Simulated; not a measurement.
## Relativity along a family in space group I4/mmm

All-electron LAPW with PBE. Each compound is solved scalar-relativistically and non-relativistic at one fixed cell (conventional cell and sites; prototypes and MP cells are computed structures that needn't be known phases). Gaps are the smallest over the k mesh and a high-symmetry path, and those under 0.4 eV may close elsewhere:

Ga: a = 2.81 Å, b = 2.81 Å, c = 4.46 Å; Ga 2a (0.000 0.000 0.000); 16×16×16 mesh, smearing 0.03 eV, COD 9012723, reported
In: a = 3.39 Å, b = 3.39 Å, c = 4.59 Å; In 2a (0.000 0.000 0.000); 17×17×17 mesh, smearing 0.03 eV, MP-relaxed cell mp-85
Sn: a = 4.06 Å, b = 4.06 Å, c = 3.32 Å; Sn 2a (0.000 0.000 0.000); 16×16×16 mesh, smearing 0.05 eV, MP-relaxed cell mp-55
Pa: a = 3.94 Å, b = 3.94 Å, c = 3.24 Å; Pa 2a (0.000 0.000 0.000); 13×13×13 mesh, smearing 0.05 eV, COD 1537782, reported

```json
{"compound": "Ga", "largest Z": "31", "P scalar (GPa)": "4.5", "P non-relativistic less P scalar (GPa)": "?", "gap scalar (eV)": "none", "gap non-relativistic (eV)": "none"}
{"compound": "In", "largest Z": "49", "P scalar (GPa)": "1.6", "P non-relativistic less P scalar (GPa)": "?", "gap scalar (eV)": "none", "gap non-relativistic (eV)": "none"}
{"compound": "Sn", "largest Z": "50", "P scalar (GPa)": "1.0", "P non-relativistic less P scalar (GPa)": "-0.05", "gap scalar (eV)": "none", "gap non-relativistic (eV)": "none"}
{"compound": "Pa", "largest Z": "91", "P scalar (GPa)": "-1.4", "P non-relativistic less P scalar (GPa)": "?", "gap scalar (eV)": "none", "gap non-relativistic (eV)": "none"}
```

Problem. Fill in "P non-relativistic less P scalar (GPa)" for the row "Ga".

Solution. +0.03.

Problem. Fill in "P non-relativistic less P scalar (GPa)" for the row "Pa".

Solution. -17.14.

Problem. Give the missing entry: row "In", column "P non-relativistic less P scalar (GPa)".

Solution. +0.31.

Run times: 8 timed runs behind this took 13 to 34 s of wall time each (median 19 s), on one thread of AMD EPYC 7B13 (Zen 3) or Intel Xeon Platinum 8488C (Sapphire Rapids), where recorded. Some hosts were shared with other jobs. The program was a development build.
